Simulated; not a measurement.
# SnAs (Fm-3m): equation of state

Aim: the bulk modulus of SnAs (Fm-3m) from energies at several volumes around the relaxed one.

The COD entry's cell or inner coordinates are ideal or old and differ from later refinements, so a difference from it is no clean test against experiment.

Program: an electronic-structure code. Level of theory: DFT PBE, scalar-relativistic, plane waves, PAW. These are calculated values, not measurements.

## 1. The system as given

It takes space group Fm-3m (No. 225, cubic). The conventional cell has a = 5.805 Å, b = 5.805 Å, c = 5.805 Å, α = 90.00°, β = 90.00°, γ = 90.00°. Around Sn (site symmetry m-3m) lie 6 As at 2.90 Å. As (site symmetry m-3m) is surrounded by 6 Sn at 2.90 Å.

Coordinates:

```cif
data_structure
_symmetry_space_group_name_H-M 'P 1'
_symmetry_Int_Tables_number 1
_cell_length_a 4.1048
_cell_length_b 4.1048
_cell_length_c 4.1048
_cell_angle_alpha 60.000
_cell_angle_beta 60.000
_cell_angle_gamma 60.000
_cell_volume 48.90
loop_
_atom_site_label
_atom_site_type_symbol
_atom_site_fract_x
_atom_site_fract_y
_atom_site_fract_z
_atom_site_occupancy
Sn1 Sn 0.00000 0.00000 0.00000 1
As1 As 0.50000 0.50000 0.50000 1
```

An earlier run at PBE left this cell at 24.452 Å³/atom and -0.01 GPa (14×14×14 mesh).

Volume factors to run: 0.980, 1.020, 0.960, 1.040.

## 2. Volume × 0.980

File input.yaml:

```yaml
crystal:
  lattice:
    - [0.0, 2.8830229111, 2.8830229111]
    - [2.8830229111, 0.0, 2.8830229111]
    - [2.8830229111, 2.8830229111, 0.0]
  atoms:
    - { symbol: Sn, position: [0.0, 0.0, 0.0] }
    - { symbol: As, position: [0.5, 0.5, 0.5] }
basis:
  ecutwfc: 420
  ecutrho_ratio: 4
kpoints:
  mp_grid: { grid: [14, 14, 14] }
hamiltonian:
  xc: pbe
scf:
  occupations: { method: gaussian, width: 0.05 }
output:
  forces: true
  stress: true
  eigenvalues: true
```

The run is started by

```bash
$ dft run input.yaml --threads 1 --pin off --max-ram 2560MiB --backend cpu --events-out ev --progress --plain --runs-dir out
```

Output:

```text
Warning: RAYON_NUM_THREADS=1 ignored (pool sized by the plan → 1); use --threads N
Engine: dft, aarch64-unknown-linux-gnu
Pseudopotentials: kind: paw
Pseudopotential: Sn, paw, valence charge 14, recommended cutoff 420 eV (normal), Sn.paw
Pseudopotential: As, paw, valence charge 15, recommended cutoff 420 eV (normal), As.paw
Functional definition: PBE
  parameter kappa = 0.804
  parameter beta = 0.06672455060314922
  exchange = pbe_x(kappa = kappa, mu = beta*pi^2/3)
  correlation = pbe_c(beta = beta)
Crystal: 2 atoms, lattice volume = 47.926 Å³
Basis set: ecut = 420 eV, 941 PW (Γ), exchange–correlation on 60×60×60 points (8 copies of the dense FFT grid, shifted against one another)
Bands: 19, of which v1, the nominal top of the filled ones, is band 15 counted from 1 (14 counted from 0)
Symmetry: 48 space group operations
Space group: Fm-3m (ITA 225), of the structure as read, at distance tolerance 3.6e-5 Å
k-points: 104 of 2744
Non-local potential: Sn, projectors of the file, l = 0: 2, l = 1: 2, l = 2: 2, l = 3: 2
Non-local potential: As, projectors of the file, l = 0: 2, l = 1: 2, l = 2: 3, l = 3: 1
PAW form: soft (Blöchl's): semilocal exchange-correlation on the pseudo side does not see the compensation charge
PAW one-centre angular grid: Sn, 590 points (default); XC on 64 Gauss nodes
PAW one-centre angular grid: As, 590 points (default); XC on 64 Gauss nodes
Initial density: superposition of atomic densities (neutral atoms: chi_scale 0, normalization atom), corrected by the library's trained network
Initial wavefunctions: pseudopotential atomic-orbital guess
Functional: x = pbe(κ = 0.804, μ = 0.2195149727645171), c = pbe(β = 0.06672455060314922)
SCF iter   1: F=—  HF=-10880.470573 eV  |F-HF|=—  |Δ(HF+E_count)|=         —  Δρ=1.28e-3  dr2=1.16e-3  ethr=1.77e-3  ⟨swp⟩=6.0  Hψ=9731  notcnv=0
preconditioner: auto → none  [insulator: Δε(μ)=0.068 eV  Ē_g=18.305 eV  σ=0.050 eV  W_gap=0.65  n_scr=14 (ndim 8)  ℏωp=23.4 eV  f_vac=0.001  D(μ)=0.22/eV (n_scr^D=0)  ε∞_Penn≈2.6]
SCF iter   2: F=—  HF=-10880.469647 eV  |F-HF|=—  |Δ(HF+E_count)|=   9.26e-4  Δρ=6.22e-4  dr2=2.71e-4  ethr=4.01e-6  ⟨swp⟩=2.0  Hψ=3775  notcnv=0
SCF iter   3: F=—  HF=-10880.469623 eV  |F-HF|=—  |Δ(HF+E_count)|=   2.42e-5  Δρ=3.14e-4  dr2=4.32e-5  ethr=9.33e-7  ⟨swp⟩=2.0  Hψ=2922  notcnv=0
SCF iter   4: F=—  HF=-10880.469613 eV  |F-HF|=—  |Δ(HF+E_count)|=   1.03e-5  Δρ=1.23e-4  dr2=5.03e-6  ethr=1.49e-7  ⟨swp⟩=2.0  Hψ=2901  notcnv=0
iter 5 did not close the SCF: its close was put off for the readings that it lacked (scf_convergence_deferred on its scf_iter line)
SCF iter   5: F=-10880.469611 eV  HF=-10880.469611 eV  |F-HF|=3.22e-8  |Δ(HF+E_count)|=   2.31e-6  Δρ=1.00e-5  dr2=2.06e-8  ethr=1.73e-8  ⟨swp⟩=2.1  Hψ=3055  notcnv=0
SCF iter   6: F=-10880.469611 eV  HF=-10880.469611 eV  |F-HF|=1.70e-9  |Δ(HF+E_count)|=   4.87e-8  Δρ=2.10e-6  dr2=1.45e-9  ethr=7.09e-11  ⟨swp⟩=3.8  Hψ=7815  notcnv=0
SCF 1 converged in 6 iterations: F = -10880.469611 eV  dr2 = 1.45e-9
SCF converged after 6 iterations
Free energy (F): -10880.469611 eV
Harris-Foulkes:  -10880.469611 eV  (|F-HF|=1.70e-9)
Internal energy: -10880.469351 eV  (E = F + TS)
E sigma→0 (E₀):  -10880.469481 eV
Entropy (-TS):   -0.000260 eV (-0.130 meV/atom)
Fermi energy:    10.724146 eV
--- Per-component energies (eV) ---
  E_band       = -306.803189
  E_kinetic    = 289.390347
  E_local      = -2509.043428  (includes V_loc(G=0)·N_el)
  E_nonlocal   = -702.968407
  E_hartree    = 1457.117890
  E_xc         = -461.891096
  E_vxc        = -175.458911  (∫ρ·V_xc dr)
  E_paw        = -5971.384368  (= ΣΔE_a)
  E_vpaw       = -122.960967  (= ΣTr[D̂ρ^β])
  E_aug_tail   = 0.000008  (compensation charges beyond the density's cutoff)
  E_ewald      = -2981.690297
  E_smearing   = -0.000260  (= −TS)
  E_closure    = -0.000000  (closes the sum)
  Σ components = -10880.469611   (vs F -10880.469611, Δ=0.00e0)
--- Forces (eV/Å), atoms counted from 1 ---
  atom   1  Sn    -0.00000000     0.00000000    -0.00000000
  atom   2  As     0.00000000     0.00000000     0.00000000
  max |Σ_I F_I| component: 2.04e-30 eV/Å
--- Stress (GPa, compression-positive) ---
        1.338136      -0.000000      -0.000000
       -0.000000       1.338136      -0.000000
        0.000000      -0.000000       1.338136
  P = ⅓ Tr σ = 1.3381 GPa (13.381 kbar)
--- Band table (eV; the first three rows and the last of 104) ---
  k-point 0: bands = ["-24.7498", "-24.7498", "-24.7442", "-24.7442", "-24.7442", "-10.8090", "-10.8090", "-10.8019", "-10.8019", "-10.8019", "-2.2647", "7.9386", "9.6755", "9.6755", "9.6755", "16.1418", "16.1418", "16.1418", "16.7890"]
  k-point 1: bands = ["-24.7498", "-24.7498", "-24.7442", "-24.7442", "-24.7442", "-10.8095", "-10.8095", "-10.8018", "-10.8011", "-10.8011", "-2.2052", "7.4289", "9.6820", "9.6820", "10.0731", "15.7335", "15.7376", "15.7376", "16.8068"]
  k-point 2: bands = ["-24.7497", "-24.7497", "-24.7442", "-24.7441", "-24.7441", "-10.8112", "-10.8112", "-10.8013", "-10.7986", "-10.7986", "-2.0282", "6.4614", "9.7057", "9.7057", "10.6948", "14.9449", "14.9449", "15.0422", "16.8185"]
  k-point 103: bands = ["-24.7500", "-24.7492", "-24.7439", "-24.7435", "-24.7428", "-10.8409", "-10.8080", "-10.7981", "-10.7889", "-10.7724", "0.4315", "3.8110", "5.8083", "6.3153", "11.1162", "13.4072", "16.0497", "17.4105", "19.0666"]
```

Run time: 4.5 s. Hardware: 1 thread of Arm Neoverse V1, shared host; peak memory 0.37 GiB.

In short: volume 23.963 Å³/atom, pressure 1.34 GPa, a metal on this mesh.

## 3. Volume × 1.020

input.yaml: that of step 2 with these lines changed.

```diff
@@ -2,5 +2,5 @@
   lattice:
-    - [0.0, 2.8830229111, 2.8830229111]
-    - [2.8830229111, 0.0, 2.8830229111]
-    - [2.8830229111, 2.8830229111, 0.0]
+    - [0.0, 2.9217258235, 2.9217258235]
+    - [2.9217258235, 0.0, 2.9217258235]
+    - [2.9217258235, 2.9217258235, 0.0]
   atoms:
```

The run is started by

```bash
$ dft run input.yaml --threads 1 --pin off --max-ram 2560MiB --backend cpu --events-out ev --progress --plain --runs-dir out
```

Output:

```text
Warning: RAYON_NUM_THREADS=1 ignored (pool sized by the plan → 1); use --threads N
[... 9 set-up lines as earlier in the session ...]
Crystal: 2 atoms, lattice volume = 49.883 Å³
Basis set: ecut = 420 eV, 941 PW (Γ), exchange–correlation on 60×60×60 points (8 copies of the dense FFT grid, shifted against one another)
Bands: 19, of which v1, the nominal top of the filled ones, is band 15 counted from 1 (14 counted from 0)
[... 1 set-up line as earlier in the session ...]
Space group: Fm-3m (ITA 225), of the structure as read, at distance tolerance 3.7e-5 Å
k-points: 104 of 2744
[... 8 set-up lines as earlier in the session ...]
SCF iter   1: F=—  HF=-10880.471010 eV  |F-HF|=—  |Δ(HF+E_count)|=         —  Δρ=1.30e-3  dr2=1.45e-3  ethr=1.77e-3  ⟨swp⟩=6.0  Hψ=9758  notcnv=0
preconditioner: auto → none  [insulator: Δε(μ)=0.110 eV  Ē_g=18.121 eV  σ=0.050 eV  W_gap=0.88  n_scr=14 (ndim 8)  ℏωp=22.9 eV  f_vac=0.003  D(μ)=0.13/eV (n_scr^D=0)  ε∞_Penn≈2.6]
SCF iter   2: F=—  HF=-10880.469803 eV  |F-HF|=—  |Δ(HF+E_count)|=   1.21e-3  Δρ=6.13e-4  dr2=3.28e-4  ethr=5.01e-6  ⟨swp⟩=2.8  Hψ=4063  notcnv=0
SCF iter   3: F=—  HF=-10880.469795 eV  |F-HF|=—  |Δ(HF+E_count)|=   7.26e-6  Δρ=3.39e-4  dr2=4.65e-5  ethr=1.13e-6  ⟨swp⟩=2.0  Hψ=3442  notcnv=0
SCF iter   4: F=—  HF=-10880.469757 eV  |F-HF|=—  |Δ(HF+E_count)|=   3.78e-5  Δρ=1.05e-4  dr2=4.03e-6  ethr=1.60e-7  ⟨swp⟩=2.0  Hψ=3364  notcnv=0
SCF iter   5: F=—  HF=-10880.469756 eV  |F-HF|=—  |Δ(HF+E_count)|=   1.60e-6  Δρ=1.64e-5  dr2=1.04e-7  ethr=1.39e-8  ⟨swp⟩=2.0  Hψ=3442  notcnv=0
SCF iter   6: F=-10880.469756 eV  HF=-10880.469756 eV  |F-HF|=4.45e-8  |Δ(HF+E_count)|=   1.33e-8  Δρ=7.77e-6  dr2=2.53e-8  ethr=3.45e-10  ⟨swp⟩=5.6  Hψ=7666  notcnv=0
SCF 1 converged in 6 iterations: F = -10880.469756 eV  dr2 = 2.53e-8
SCF converged after 6 iterations
Free energy (F): -10880.469756 eV
Harris-Foulkes:  -10880.469756 eV  (|F-HF|=4.45e-8)
Internal energy: -10880.469589 eV  (E = F + TS)
E sigma→0 (E₀):  -10880.469673 eV
Entropy (-TS):   -0.000166 eV (-0.083 meV/atom)
Fermi energy:    10.078641 eV
--- Per-component energies (eV) ---
  E_band       = -322.979846
  E_kinetic    = 288.179721
  E_local      = -2570.970545  (includes V_loc(G=0)·N_el)
  E_nonlocal   = -703.083808
  E_hartree    = 1480.121785
  E_xc         = -461.351886
  E_vxc        = -174.707212  (∫ρ·V_xc dr)
  E_paw        = -5971.171806  (= ΣΔE_a)
  E_vpaw       = -122.652895  (= ΣTr[D̂ρ^β])
  E_aug_tail   = 0.000008  (compensation charges beyond the density's cutoff)
  E_ewald      = -2942.193059
  E_smearing   = -0.000166  (= −TS)
  E_closure    = 0.000000  (closes the sum)
  Σ components = -10880.469756   (vs F -10880.469756, Δ=0.00e0)
--- Forces (eV/Å), atoms counted from 1 ---
  atom   1  Sn    -0.00000000     0.00000000    -0.00000000
  atom   2  As     0.00000000     0.00000000     0.00000000
  max |Σ_I F_I| component: 2.47e-30 eV/Å
--- Stress (GPa, compression-positive) ---
       -1.218651      -0.000000       0.000000
        0.000000      -1.218651       0.000000
        0.000000      -0.000000      -1.218651
  P = ⅓ Tr σ = -1.2187 GPa (-12.187 kbar)
--- Band table (eV; the first three rows and the last of 104) ---
  k-point 0: bands = ["-25.3315", "-25.3315", "-25.3268", "-25.3268", "-25.3268", "-11.3995", "-11.3995", "-11.3942", "-11.3942", "-11.3942", "-2.5795", "7.0602", "9.1155", "9.1155", "9.1155", "15.3512", "15.3512", "15.3512", "16.1839"]
  k-point 1: bands = ["-25.3315", "-25.3315", "-25.3268", "-25.3268", "-25.3268", "-11.4000", "-11.4000", "-11.3941", "-11.3935", "-11.3935", "-2.5228", "6.6386", "9.1220", "9.1220", "9.4332", "14.9792", "14.9792", "14.9828", "16.1789"]
  k-point 2: bands = ["-25.3314", "-25.3314", "-25.3268", "-25.3267", "-25.3267", "-11.4014", "-11.4014", "-11.3936", "-11.3913", "-11.3913", "-2.3543", "5.7719", "9.1459", "9.1459", "9.9824", "14.2279", "14.2279", "14.3075", "16.1884"]
  k-point 103: bands = ["-25.3316", "-25.3310", "-25.3266", "-25.3263", "-25.3257", "-11.4257", "-11.3984", "-11.3908", "-11.3830", "-11.3691", "-0.0807", "3.3028", "5.4289", "5.9147", "10.4514", "12.6874", "15.4393", "16.7086", "18.1353"]
```

Wall time 4.6 s (1 thread of Arm Neoverse V1, shared host); peak memory 0.37 GiB.

Read off: volume 24.941 Å³/atom, pressure -1.22 GPa, metallic.

[end of part 1 of 2]
